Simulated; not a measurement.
The elements of this relaxed crystal are hidden behind letters.

```
lattice vectors (Å)
   2.9606    0.0000    0.0000
   0.0000    2.9606    0.0000
   0.0000    0.0000    3.4194
fractional positions
X 0.5000 0.5000 0.5000
Z 0.0000 0.0000 0.0000
```

All numbers below come from DFT PBE, scalar-relativistic, plane waves, PAW. The final run on the 2-atom cell used 420 eV, a Γ-centred 18×18×16 mesh, 0.10 eV smearing and no spin polarisation.

* Space group: P4/mmm (No. 123)
* Conventional cell: a = 2.961 Å, c = 3.419 Å
* Volume per atom: 14.99 Å³
* Density: 8.35 g/cm³
* Formation energy: −0.74 eV/atom
* Gap on the 18×18×16 mesh of the 2-atom cell: 0 eV (a metal)

Energies are uncorrected and count from the elements' standard states at the same level.

Question: X is a d-block element of period 4 and Z is a d-block element of period 5. Which elements are they?

Answer: X = Ti, Z = Rh, so the formula is TiRh, here in the tetragonally distorted caesium chloride type. Density times volume gives a mean mass of 8.35 × 14.99/1.6605 = 75.4 u per atom, and this set has 75.4 u. Around Ti lie 8 Rh at 2.70 Å, 4 Ti at 2.96 Å and 2 Ti at 3.42 Å; Rh is surrounded by 8 Ti at 2.70 Å, 4 Rh at 2.96 Å and 2 Rh at 3.42 Å. Other sets within the hints have nearly the same mass, so mass alone doesn't settle it; this one was computed.

Symmetry constrained the relaxation, so the result can be a saddle point.

Wall time of the runs with 2 atoms in the input, where recorded: PBE single point (2 runs), 2.2 to 6.7 s each; PBE cell relaxation, 84 s. They ran on one thread of Arm Neoverse V1. Launch command: `dft run input.yaml --threads 1 --pin off --max-ram 2560MiB --backend cpu --events-out ev --progress --plain --runs-dir out`. Each time covers all that its run computed. The hosts were shared, and the program was a development build.
